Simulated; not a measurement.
Input and command of a calculation (plane waves; scalar-relativistic PAW potentials unless the input names others):

```yaml
crystal:
  lattice:
    - [4.530245516, 0.0, 0.0]
    - [-2.265122758, 3.9233077023, 0.0]
    - [0.0, 0.0, 5.4691541937]
  atoms:
    - { symbol: Ti, position: [0.3333333333, 0.6666666667, 0.75] }
    - { symbol: Ti, position: [0.6666666667, 0.3333333333, 0.25] }
    - { symbol: Ti, position: [0.0, 0.0, 0.0] }
    - { symbol: Ti, position: [0.0, 0.0, 0.5] }
    - { symbol: Ga, position: [0.3333333333, 0.6666666667, 0.25] }
    - { symbol: Ga, position: [0.6666666667, 0.3333333333, 0.75] }
basis:
  ecutwfc: 420
kpoints:
  mp_grid: { grid: [0, 12, 8] }
hamiltonian:
  xc: pbe
scf:
  occupations: { method: gaussian, width: 0.1 }
  max_iter: 50
output:
  forces: true
  eigenvalues: true
  stress: true
```

```bash
dft run input.yaml --threads 1 --pin off --max-ram 2560MiB --backend cpu --events-out ev --progress --plain --runs-dir out
```

Will this input run?

The program refuses it, because of a mesh with a zero (kpoints.mp_grid.grid: [12, 12, 8] → [0, 12, 8]). With the sound run's settings it is accepted.

Abridged log:
```
Error: invalid value for `kpoints.mp_grid.grid`: each dimension must be in 1..=255
```